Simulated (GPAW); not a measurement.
# Al2Cu (I4/mmm) in GPAW: further runs

One crystal, Al2Cu, is run at these levels: PBEsol; tasks: relaxation of cell and atoms.

Program: GPAW 26.7.0. These are calculated values, not measurements. Logs are shortened: lines on timing, memory, paths and dates and some standing lists are left out, and cuts for length are marked. The log counts tension as positive stress, the text compression.

### Step 1. The structure

It takes space group I4/mmm (No. 139, tetragonal). Conventional cell: a = 4.061 Å, b = 4.061 Å, c = 5.702 Å, α = 90.00°, β = 90.00°, γ = 90.00°. Around Cu (site symmetry 4/mmm) lie 8 Al at 2.48 Å. Around Al (site symmetry -4m2) lie 4 Cu at 2.48 Å and 2 Al at 2.85 Å.

The cell comes from a database or a generator and needn't be the stable form of this composition.

### Step 2. Relaxation of cell and atoms, PBEsol, target pressure 5 GPa, at which the enthalpy is minimised

run.py

```python
from ase import Atoms
from ase.filters import FrechetCellFilter
from ase.io import write
from ase.optimize import BFGS
from ase.units import GPa
from gpaw import GPAW, PW, setup_paths

setup_paths.insert(0, '.')

atoms = Atoms(['Cu', 'Al', 'Al'],
              cell=[[-2.0303375, 2.0303375, 2.851094],
                    [2.0303375, -2.0303375, 2.851094],
                    [2.0303375, 2.0303375, -2.851094]],
              scaled_positions=[[0.5, 0.5, 0.0],
                                [0.25, 0.75, 0.5],
                                [0.75, 0.25, 0.5]],
              pbc=True)

calc = GPAW(mode=PW(600),
            xc='PBEsol',
            kpts={'size': (7, 7, 7), 'gamma': True},
            occupations={'name': 'fermi-dirac', 'width': 0.05},
            nbands=20,
            convergence={'density': 1e-05, 'forces': 0.0001},
            maxiter=150,
            txt='gpaw.txt')
atoms.calc = calc
opt = BFGS(FrechetCellFilter(atoms, scalar_pressure=5 * GPa), trajectory='relax.traj', logfile='-')
done = opt.run(fmax=0.02, steps=60)
calc.write('gs.gpw')
write('result.traj', atoms)
print('Converged:', done)
print('Cell:', atoms.cell.cellpar().round(4))
print('Volume:', round(atoms.get_volume(), 4))
print(atoms.get_scaled_positions().round(5))
```

Potentials or basis: PAW data sets generated in the run's folder for this functional, pw.

Launch:

```sh
$ gpaw-setup -f PBEsol Al Cu
$ OMP_NUM_THREADS=1 python run.py
```

gpaw.txt:

```text
__  _  _
 | _ |_)|_||  |
 |__||  | ||/\| - 26.7.0

Input parameters:
  mode=PW(ecut=600.0),
  convergence={'density': 1e-05, 'forces': 0.0001},
  kpts=MonkhorstPack(size=(7, 7, 7), gamma=True),
  maxiter=150,
  nbands=20,
  occupations=Occupations(name='fermi-dirac', width=0.05),
  xc=XC(name='PBEsol')

Diagonalizing LCAO Hamiltonian
Converting LCAO to pw mode

       Cu
         Al
            Al

Atoms  # Å, Bohr magnetons
|   | symbol |        x |        y |        z |    initial magnetic moments |
|---|--------|----------|----------|----------|-----------------------------|
| 0 |     Cu | 0.000000 | 0.000000 | 2.851094 | ( 0.0000,  0.0000,  0.0000) |
| 1 |     Al | 2.030337 | 0.000000 | 1.425547 | ( 0.0000,  0.0000,  0.0000) |
| 2 |     Al | 0.000000 | 2.030337 | 1.425547 | ( 0.0000,  0.0000,  0.0000) |

Unit cell  # Å
| periodic |         x |         y |         z |  lengths |     angles |
|----------|-----------|-----------|-----------|----------|------------|
|      yes | -2.030337 |  2.030337 |  2.851094 | 4.046391 | 119.766311 |
|      yes |  2.030337 | -2.030337 |  2.851094 | 4.046391 | 119.766311 |
|      yes |  2.030337 |  2.030337 | -2.851094 | 4.046391 |  90.405241 |

Number of symmetries: 16
Symmetry operations  # r_c * U_cc + t_c -> r_c
|    | kind |            matrix            |
|----|------|------------------------------|
|  0 |  σ   |  1, 1, 1,  0, 0,-1,  0,-1, 0 |
|  1 |  C4  |  1, 1, 1,  0, 0,-1, -1, 0, 0 |
|  2 |  E   |  1, 0, 0,  0, 1, 0,  0, 0, 1 |
|  3 |  σ   |  1, 0, 0,  0, 1, 0, -1,-1,-1 |
|  4 |  σ   |  0, 1, 0,  1, 0, 0,  0, 0, 1 |
|  5 |  C2  |  0, 1, 0,  1, 0, 0, -1,-1,-1 |
|  6 |  C2  |  0, 0, 1, -1,-1,-1,  1, 0, 0 |
|  7 |  S4  |  0, 0, 1, -1,-1,-1,  0, 1, 0 |
|  8 |  C4  |  0, 0,-1,  1, 1, 1,  0,-1, 0 |
|  9 |  σ   |  0, 0,-1,  1, 1, 1, -1, 0, 0 |
| 10 |  σ   |  0,-1, 0, -1, 0, 0,  1, 1, 1 |
| 11 |  C2  |  0,-1, 0, -1, 0, 0,  0, 0,-1 |
| 12 |  C2  | -1, 0, 0,  0,-1, 0,  1, 1, 1 |
| 13 |  i   | -1, 0, 0,  0,-1, 0,  0, 0,-1 |
| 14 |  S4  | -1,-1,-1,  0, 0, 1,  1, 0, 0 |
[... 135 lines left out ...]
SCF iterations
|iter     | |      energy | eigst |  dens |force |
|---------|-|-------------|-------|-------|------|
|iter:   1| |  -15.868100 | +0.46 |       |      |
|iter:   2| |  -13.931656 | -1.52 | -0.68 |      |
|iter:   3| |  -13.045401 | -1.50 | -0.87 |      |
|iter:   4| |  -12.954868 | -2.64 | -1.14 |      |
|iter:   5| |  -12.925706 | -2.76 | -1.35 |      |
|iter:   6| |  -12.919694 | -3.74 | -2.03 |      |
|iter:   7| |  -12.919114c| -3.93 | -2.40 |      |
|iter:   8| |  -12.918988c| -5.21 | -2.96 |      |
|iter:   9| |  -12.918981c| -6.23 | -3.56 |      |
|iter:  10| |  -12.918981c| -8.21c| -4.44 |      |
|iter:  11| |  -12.918981c| -8.94c| -4.84 |      |
|iter:  12| |  -12.918981c|-10.68c| -5.86c|      |
|iter:  13| |  -12.918981c|-10.01c| -6.00c|-17.00c|

Converged in 13 steps
Energy contributions relative to reference atoms: (reference = -58164.735944)

Energy contributions:
  Kinetic:         -10.784622
  Coulomb:          10.693780
  Zero:              0.084317
  External:          0.000000
  Xc:              -12.907611
  Entropy:          -0.009689
  Spinorbit:         0.000000
  ----------------------------
  Free energy:     -12.923825
  Extrapolated:    -12.918981

dipole moment: (-4.532314, -4.532314, 6.364482)  # |e|*Ang

Fermi level: 6.570
Eigenvalues  # (at kpt = [0.000, 0.000, 0.000])
| band index |      eig [eV] | occ [0-2] |
|------------|---------------|-----------|
|          0 |        -3.694 |     2.000 |
|          1 |         1.993 |     2.000 |
|          2 |         2.001 |     2.000 |
|          3 |         2.001 |     2.000 |
|          4 |         2.549 |     2.000 |
|          5 |         2.562 |     2.000 |
|          6 |         9.496 |     0.000 |
|          7 |         9.496 |     0.000 |
[... 19 lines left out ...]
Forces  # eV/Ang
|        x |        y |        z |
|----------|----------|----------|
| -0.00000 | -0.00000 | -0.00000 |  # Cu   0
|  0.00000 |  0.00000 |  0.00000 |  # Al   1
|  0.00000 |  0.00000 | -0.00000 |  # Al   2

Interpolating wave functions to new cell

       Cu
         Al
            Al

Atoms  # Å, Bohr magnetons
|   | symbol |         x |         y |        z |    initial magnetic moments |
|---|--------|-----------|-----------|----------|-----------------------------|
| 0 |     Cu | -0.000000 | -0.000000 | 2.845802 | ( 0.0000,  0.0000,  0.0000) |
| 1 |     Al |  2.025707 | -0.000000 | 1.422901 | ( 0.0000,  0.0000,  0.0000) |
| 2 |     Al | -0.000000 |  2.025707 | 1.422901 | ( 0.0000,  0.0000,  0.0000) |

Unit cell  # Å
| periodic |         x |         y |         z |  lengths |     angles |
|----------|-----------|-----------|-----------|----------|------------|
|      yes | -2.025707 |  2.025707 |  2.845802 | 4.038015 | 119.780349 |
|      yes |  2.025707 | -2.025707 |  2.845802 | 4.038015 | 119.780349 |
|      yes |  2.025707 |  2.025707 | -2.845802 | 4.038015 |  90.380869 |

Number of symmetries: 16
Symmetry operations  # r_c * U_cc + t_c -> r_c
|    | kind |            matrix            |
|----|------|------------------------------|
|  0 |  σ   |  1, 1, 1,  0, 0,-1,  0,-1, 0 |
|  1 |  C4  |  1, 1, 1,  0, 0,-1, -1, 0, 0 |
|  2 |  E   |  1, 0, 0,  0, 1, 0,  0, 0, 1 |
|  3 |  σ   |  1, 0, 0,  0, 1, 0, -1,-1,-1 |
|  4 |  σ   |  0, 1, 0,  1, 0, 0,  0, 0, 1 |
|  5 |  C2  |  0, 1, 0,  1, 0, 0, -1,-1,-1 |
|  6 |  C2  |  0, 0, 1, -1,-1,-1,  1, 0, 0 |
|  7 |  S4  |  0, 0, 1, -1,-1,-1,  0, 1, 0 |
|  8 |  C4  |  0, 0,-1,  1, 1, 1,  0,-1, 0 |
|  9 |  σ   |  0, 0,-1,  1, 1, 1, -1, 0, 0 |
| 10 |  σ   |  0,-1, 0, -1, 0, 0,  1, 1, 1 |
| 11 |  C2  |  0,-1, 0, -1, 0, 0,  0, 0,-1 |
| 12 |  C2  | -1, 0, 0,  0,-1, 0,  1, 1, 1 |
| 13 |  i   | -1, 0, 0,  0,-1, 0,  0, 0,-1 |
| 14 |  S4  | -1,-1,-1,  0, 0, 1,  1, 0, 0 |
[... 673 lines left out ...]
No gap
No difference between direct/indirect transitions

Stress tensor  # eV/Ang^3
|         x |         y |         z |
|-----------|-----------|-----------|
| -0.030197 | -0.000000 | -0.000000 |
| -0.000000 | -0.030197 | -0.000000 |
| -0.000000 | -0.000000 | -0.033610 |

Forces  # eV/Ang
|       x |        y |       z |
|---------|----------|---------|
| 0.00000 | -0.00000 | 0.00000 |  # Cu   0
| 0.00000 | -0.00000 | 0.00000 |  # Al   1
| 0.00000 |  0.00000 | 0.00000 |  # Al   2

Interpolating wave functions to new cell

       Cu
         Al
            Al

Atoms  # Å, Bohr magnetons
|   | symbol |        x |         y |        z |    initial magnetic moments |
|---|--------|----------|-----------|----------|-----------------------------|
| 0 |     Cu | 0.000000 | -0.000000 | 2.820429 | ( 0.0000,  0.0000,  0.0000) |
| 1 |     Al | 2.001412 |  0.000000 | 1.410215 | ( 0.0000,  0.0000,  0.0000) |
| 2 |     Al | 0.000000 |  2.001412 | 1.410215 | ( 0.0000,  0.0000,  0.0000) |

Unit cell  # Å
| periodic |         x |         y |         z |  lengths |     angles |
|----------|-----------|-----------|-----------|----------|------------|
|      yes | -2.001412 |  2.001412 |  2.820429 | 3.995763 | 119.883048 |
|      yes |  2.001412 | -2.001412 |  2.820429 | 3.995763 | 119.883048 |
|      yes |  2.001412 |  2.001412 | -2.820429 | 3.995763 |  90.202686 |
[... 204 lines left out ...]
No gap
No difference between direct/indirect transitions

Stress tensor  # eV/Ang^3
|         x |         y |         z |
|-----------|-----------|-----------|
| -0.029985 | -0.000000 |  0.000000 |
| -0.000000 | -0.029985 |  0.000000 |
|  0.000000 |  0.000000 | -0.033080 |

Forces  # eV/Ang
|        x |       y |        z |
|----------|---------|----------|
|  0.00000 | 0.00000 |  0.00000 |  # Cu   0
|  0.00000 | 0.00000 | -0.00000 |  # Al   1
| -0.00000 | 0.00000 |  0.00000 |  # Al   2

Interpolating wave functions to new cell

       Cu
         Al
            Al

Atoms  # Å, Bohr magnetons
|   | symbol |        x |         y |        z |    initial magnetic moments |
|---|--------|----------|-----------|----------|-----------------------------|
| 0 |     Cu | 0.000000 | -0.000000 | 2.824931 | ( 0.0000,  0.0000,  0.0000) |
| 1 |     Al | 2.000582 |  0.000000 | 1.412465 | ( 0.0000,  0.0000,  0.0000) |
| 2 |     Al | 0.000000 |  2.000582 | 1.412465 | ( 0.0000,  0.0000,  0.0000) |

Unit cell  # Å
| periodic |         x |         y |         z |  lengths |     angles |
|----------|-----------|-----------|-----------|----------|------------|
|      yes | -2.000582 |  2.000582 |  2.824931 | 3.998111 | 119.949470 |
|      yes |  2.000582 | -2.000582 |  2.824931 | 3.998111 | 119.949470 |
|      yes |  2.000582 |  2.000582 | -2.824931 | 3.998111 |  90.087543 |
[... 209 lines left out ...]
Stress tensor  # eV/Ang^3
|         x |         y |         z |
|-----------|-----------|-----------|
| -0.029969 |  0.000000 |  0.000000 |
|  0.000000 | -0.029969 | -0.000000 |
|  0.000000 | -0.000000 | -0.031308 |

Forces  # eV/Ang
|        x |        y |        z |
|----------|----------|----------|
| -0.00000 | -0.00000 | -0.00000 |  # Cu   0
|  0.00000 | -0.00000 | -0.00000 |  # Al   1
| -0.00000 | -0.00000 |  0.00000 |  # Al   2

# Writing to gs.gpw (mode='')
```

It took 2.5 min on 1 thread of Arm Neoverse V1, shared host; peak memory 0.25 GiB.

What came out:

- Free energy: -12.8953 eV
- Relaxed volume: 15.08 Å³/atom
- Relaxed cell: a = 3.998 Å, b = 3.998 Å, c = 3.998 Å, α = 119.95°, β = 119.95°, γ = 90.09°
- Space group after relaxing (to 0.05 Å): Fm-3m (No. 225)
- Energy change on relaxing (the enthalpy is what falls): +9.5 meV/atom
- Ionic steps: 6
- Pressure after relaxing: 4.9 GPa
- Band gap on the k mesh: none (metal or under the smearing width)

Stress tensor (GPa, compression positive):
```
4.80 0.00 0.00
0.00 4.80 0.00
0.00 0.00 5.02
```

Step by step:
```tsv
step	energy change (eV)	largest force (eV/Å)	pressure (GPa)	volume (Å³)
1	0.0000	0.0000	0.40	47.01
2	0.0014	0.0000	1.09	46.71
3	0.0325	0.0000	5.22	45.10
4	0.0302	0.0000	5.02	45.17
5	0.0296	0.0000	4.97	45.19
6	0.0284	0.0000	4.87	45.23
```

Final structure:
```cif
data_structure
_symmetry_space_group_name_H-M 'P 1'
_symmetry_Int_Tables_number 1
_cell_length_a 3.9981
_cell_length_b 3.9981
_cell_length_c 3.9981
_cell_angle_alpha 119.949
_cell_angle_beta 119.949
_cell_angle_gamma 90.088
_cell_volume 45.23
loop_
_atom_site_label
_atom_site_type_symbol
_atom_site_fract_x
_atom_site_fract_y
_atom_site_fract_z
_atom_site_occupancy
Cu1 Cu 0.50000 0.50000 0.00000 1
Al1 Al 0.25000 0.75000 0.50000 1
Al2 Al 0.75000 0.25000 0.50000 1
```

Caveat: with this Cu data set, volumes or pressures lay over 1.5 % or 2 GPa off other programs in two to four cells of ten; the real-space grid changes only in steps as the cell moves.

### Step 3. Relaxation of cell and atoms, PBEsol, target pressure 10 GPa, at which the enthalpy is minimised

run.py, as its differences from that of step 2:

```diff
@@ -27,3 +27,3 @@
 atoms.calc = calc
-opt = BFGS(FrechetCellFilter(atoms, scalar_pressure=5 * GPa), trajectory='relax.traj', logfile='-')
+opt = BFGS(FrechetCellFilter(atoms, scalar_pressure=10 * GPa), trajectory='relax.traj', logfile='-')
 done = opt.run(fmax=0.02, steps=60)
```

Potentials or basis: PAW data sets generated in the run's folder for this functional, pw.

Launch:

```sh
$ gpaw-setup -f PBEsol Al Cu
$ OMP_NUM_THREADS=1 python run.py
```

gpaw.txt:

```text
__  _  _
 | _ |_)|_||  |
 |__||  | ||/\| - 26.7.0

Input parameters:
  mode=PW(ecut=600.0),
  convergence={'density': 1e-05, 'forces': 0.0001},
  kpts=MonkhorstPack(size=(7, 7, 7), gamma=True),
  maxiter=150,
  nbands=20,
  occupations=Occupations(name='fermi-dirac', width=0.05),
  xc=XC(name='PBEsol')

Diagonalizing LCAO Hamiltonian
Converting LCAO to pw mode

       Cu
         Al
            Al

Atoms  # Å, Bohr magnetons
|   | symbol |        x |        y |        z |    initial magnetic moments |
|---|--------|----------|----------|----------|-----------------------------|
| 0 |     Cu | 0.000000 | 0.000000 | 2.851094 | ( 0.0000,  0.0000,  0.0000) |
| 1 |     Al | 2.030337 | 0.000000 | 1.425547 | ( 0.0000,  0.0000,  0.0000) |
| 2 |     Al | 0.000000 | 2.030337 | 1.425547 | ( 0.0000,  0.0000,  0.0000) |

Unit cell  # Å
| periodic |         x |         y |         z |  lengths |     angles |
|----------|-----------|-----------|-----------|----------|------------|
|      yes | -2.030337 |  2.030337 |  2.851094 | 4.046391 | 119.766311 |
|      yes |  2.030337 | -2.030337 |  2.851094 | 4.046391 | 119.766311 |
|      yes |  2.030337 |  2.030337 | -2.851094 | 4.046391 |  90.405241 |
[... 155 lines left out ...]
SCF iterations
|iter     | |      energy | eigst |  dens |force |
|---------|-|-------------|-------|-------|------|
|iter:   1| |  -15.868100 | +0.46 |       |      |
|iter:   2| |  -13.931656 | -1.52 | -0.68 |      |
|iter:   3| |  -13.045401 | -1.50 | -0.87 |      |
|iter:   4| |  -12.954868 | -2.64 | -1.14 |      |
|iter:   5| |  -12.925706 | -2.76 | -1.35 |      |
|iter:   6| |  -12.919694 | -3.74 | -2.03 |      |
|iter:   7| |  -12.919114c| -3.93 | -2.40 |      |
|iter:   8| |  -12.918988c| -5.21 | -2.96 |      |
|iter:   9| |  -12.918981c| -6.23 | -3.56 |      |
|iter:  10| |  -12.918981c| -8.21c| -4.44 |      |
|iter:  11| |  -12.918981c| -8.94c| -4.84 |      |
|iter:  12| |  -12.918981c|-10.68c| -5.86c|      |
|iter:  13| |  -12.918981c|-10.01c| -6.00c|-17.00c|

Converged in 13 steps
Energy contributions relative to reference atoms: (reference = -58164.735944)

Energy contributions:
  Kinetic:         -10.784622
  Coulomb:          10.693780
  Zero:              0.084317
  External:          0.000000
  Xc:              -12.907611
  Entropy:          -0.009689
  Spinorbit:         0.000000
  ----------------------------
  Free energy:     -12.923825
  Extrapolated:    -12.918981
[... 270 lines left out ...]
Stress tensor  # eV/Ang^3
|         x |         y |         z |
|-----------|-----------|-----------|
| -0.009813 | -0.000000 |  0.000000 |
| -0.000000 | -0.009813 | -0.000000 |
|  0.000000 | -0.000000 | -0.015320 |

Forces  # eV/Ang
|       x |       y |        z |
|---------|---------|----------|
| 0.00000 | 0.00000 |  0.00000 |  # Cu   0
| 0.00000 | 0.00000 | -0.00000 |  # Al   1
| 0.00000 | 0.00000 |  0.00000 |  # Al   2

Interpolating wave functions to new cell

       Cu
         Al
            Al

Atoms  # Å, Bohr magnetons
|   | symbol |        x |         y |        z |    initial magnetic moments |
|---|--------|----------|-----------|----------|-----------------------------|
| 0 |     Cu | 0.000000 | -0.000000 | 2.779626 | ( 0.0000,  0.0000,  0.0000) |
| 1 |     Al | 1.973702 |  0.000000 | 1.389813 | ( 0.0000,  0.0000,  0.0000) |
| 2 |     Al | 0.000000 |  1.973702 | 1.389813 | ( 0.0000,  0.0000,  0.0000) |

Unit cell  # Å
| periodic |         x |         y |         z |  lengths |     angles |
|----------|-----------|-----------|-----------|----------|------------|
|      yes | -1.973702 |  1.973702 |  2.779626 | 3.939203 | 119.862208 |
|      yes |  1.973702 | -1.973702 |  2.779626 | 3.939203 | 119.862208 |
|      yes |  1.973702 |  1.973702 | -2.779626 | 3.939203 |  90.238829 |
[... 211 lines left out ...]
Stress tensor  # eV/Ang^3
|         x |         y |         z |
|-----------|-----------|-----------|
| -0.066013 |  0.000000 |  0.000000 |
|  0.000000 | -0.066013 |  0.000000 |
|  0.000000 |  0.000000 | -0.069981 |

Forces  # eV/Ang
|       x |        y |        z |
|---------|----------|----------|
| 0.00000 |  0.00000 | -0.00000 |  # Cu   0
| 0.00000 | -0.00000 |  0.00000 |  # Al   1
| 0.00000 |  0.00000 |  0.00000 |  # Al   2

Interpolating wave functions to new cell

       Cu
         Al
            Al

Atoms  # Å, Bohr magnetons
|   | symbol |         x |         y |        z |    initial magnetic moments |
|---|--------|-----------|-----------|----------|-----------------------------|
| 0 |     Cu | -0.000000 | -0.000000 | 2.784955 | ( 0.0000,  0.0000,  0.0000) |
| 1 |     Al |  1.977323 | -0.000000 | 1.392477 | ( 0.0000,  0.0000,  0.0000) |
| 2 |     Al | -0.000000 |  1.977323 | 1.392477 | ( 0.0000,  0.0000,  0.0000) |
[... 396 lines left out ...]
convergence criteria:
- Maximum integral of absolute [dens]ity change: 1e-05 electrons / valence electron
- Maximum change in the atomic [forces] across last 2 cycles: 0.0001 eV/Ang OR
Maximum error relative to the maximum force is below inf
- Maximum [total energy] change in last 3 cyles: 0.0005 eV / valence electron
- Maximum integral of absolute [eigenst]ate change: 4e-08 eV^2 / valence electron
maximum number of iterations: 150

SCF iterations
|iter     | |      energy | eigst |  dens |force |
|---------|-|-------------|-------|-------|------|
|iter:   1| |  -12.812943 | -4.69 |       |      |
|iter:   2| |  -12.812942 | -7.58c| -3.81 |      |
|iter:   3| |  -12.812941c| -7.40c| -3.90 |      |
|iter:   4| |  -12.812941c| -7.62c| -4.25 |      |
|iter:   5| |  -12.812941c| -7.73c| -4.41 |      |
|iter:   6| |  -12.812941c| -8.23c| -5.37c|      |
|iter:   7| |  -12.812941c| -8.75c| -5.70c|-16.77c|

Converged in 7 steps
Energy contributions relative to reference atoms: (reference = -58164.735944)

Energy contributions:
  Kinetic:          -1.394593
  Coulomb:           3.417497
  Zero:              0.086999
  External:          0.000000
  Xc:              -14.918191
  Entropy:          -0.009307
  Spinorbit:         0.000000
  ----------------------------
  Free energy:     -12.817595
  Extrapolated:    -12.812941
[... 268 lines left out ...]
Stress tensor  # eV/Ang^3
|         x |         y |         z |
|-----------|-----------|-----------|
| -0.062810 | -0.000000 |  0.000000 |
| -0.000000 | -0.062810 |  0.000000 |
|  0.000000 |  0.000000 | -0.063374 |

Forces  # eV/Ang
|       x |        y |        z |
|---------|----------|----------|
| 0.00000 |  0.00000 | -0.00000 |  # Cu   0
| 0.00000 | -0.00000 |  0.00000 |  # Al   1
| 0.00000 |  0.00000 |  0.00000 |  # Al   2

# Writing to gs.gpw (mode='')
```

stdout:

```text
Step          Energy          fmax
BFGS:    0       -9.989572        0.968511
BFGS:    1      -10.024153        0.813326
BFGS:    2      -10.098979        0.109233
BFGS:    3      -10.099640        0.034093
BFGS:    4      -10.099668        0.034225
BFGS:    5      -10.099837        0.013916
Converged: True
Cell: [  3.9477   3.9477   3.9477 119.9802 119.9802  90.0343]
Volume: 43.5163
[[0.5  0.5  1.  ]
 [0.25 0.75 0.5 ]
 [0.75 0.25 0.5 ]]
```

It took 2.4 min on 1 thread of Arm Neoverse V1, shared host; peak memory 0.25 GiB.

Results:

| Item | Value |
| --- | --- |
| Free energy | -12.8159 eV |
| Relaxed volume | 14.51 Å³/atom |
| Relaxed cell | a = 3.948 Å, b = 3.948 Å, c = 3.948 Å, α = 119.98°, β = 119.98°, γ = 90.03° |
| Space group after relaxing (to 0.05 Å) | Fm-3m (No. 225) |
| Energy change on relaxing (the enthalpy is what falls) | +35.9 meV/atom |
| Ionic steps | 6 |
| Pressure after relaxing | 10.1 GPa |
| Band gap on the k mesh | none (metal or under the smearing width) |

Stress tensor (GPa, compression positive):
```
10.06  0.00  0.00
 0.00 10.06  0.00
 0.00  0.00 10.15
```

The path:
| step | energy change (eV) | largest force (eV/Å) | pressure (GPa) | volume (Å³) |
| --- | --- | --- | --- | --- |
| 1 | 0.0000 | 0.0000 | 0.40 | 47.01 |
| 2 | 0.0045 | 0.0000 | 1.87 | 46.39 |
| 3 | 0.1213 | 0.0000 | 10.79 | 43.31 |
| 4 | 0.1055 | 0.0000 | 9.97 | 43.55 |
| 5 | 0.1060 | 0.0000 | 9.99 | 43.55 |
| 6 | 0.1077 | 0.0000 | 10.09 | 43.52 |

Final structure:
```
Cu Al
1.0
    -1.97445    1.97445    2.79062
     1.97445   -1.97445    2.79062
     1.97445    1.97445   -2.79062
Cu Al
1 2
Cartesian
  0.0000 0.0000 2.7906
  1.9744 0.0000 1.3953
  0.0000 1.9744 1.3953
```

Caveat: with this Cu data set, volumes or pressures lay over 1.5 % or 2 GPa off other programs in two to four cells of ten; the real-space grid changes only in steps as the cell moves.
